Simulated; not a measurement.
Starting structure of a cell relaxation (symmetry kept):

```cif
data_structure
_symmetry_space_group_name_H-M 'Cmmm'
_symmetry_Int_Tables_number 65
_cell_length_a 3.0868
_cell_length_b 4.2876
_cell_length_c 8.4714
_cell_angle_alpha 90.000
_cell_angle_beta 90.000
_cell_angle_gamma 90.000
_cell_volume 112.12
loop_
_atom_site_label
_atom_site_type_symbol
_atom_site_symmetry_multiplicity
_atom_site_Wyckoff_symbol
_atom_site_fract_x
_atom_site_fract_y
_atom_site_fract_z
_atom_site_occupancy
Al1 Al 2 a 0.00000 0.00000 0.00000 1
V1 V 4 l 0.50000 0.00000 0.74221 1
V2 V 2 d 0.00000 0.00000 0.50000 1
```

Level of theory: DFT PBE, scalar-relativistic, plane waves, PAW.

Settings: cutoff 420 eV, Γ-centred mesh 16×16×6 on the computed 4-atom cell, Gaussian smearing of 0.10 eV; no spin polarisation.

Task: What does it relax to?

Result: The volume goes down by 0.10 Å³/atom to 13.92 Å³/atom, and the energy falls by 0.7 meV/atom. Final structure:
```
Al V
1.0
     1.54199   -2.13634    0.00000
     1.54199    2.13634    0.00000
     0.00000    0.00000    8.44845
Al V
1 3
Direct
  0.00000 0.00000 0.00000
  0.50000 0.50000 0.74113
  0.00000 0.00000 0.50000
  0.50000 0.50000 0.25887
```

Run time: the PBE cell relaxation behind this (4 atoms in its input) took 2 min of wall time on one thread (processor not recorded). Command: `dft run input.yaml --threads 1 --pin off --max-ram 2560MiB --backend cpu --events-out ev --progress --plain --runs-dir out`. The program was a development build.
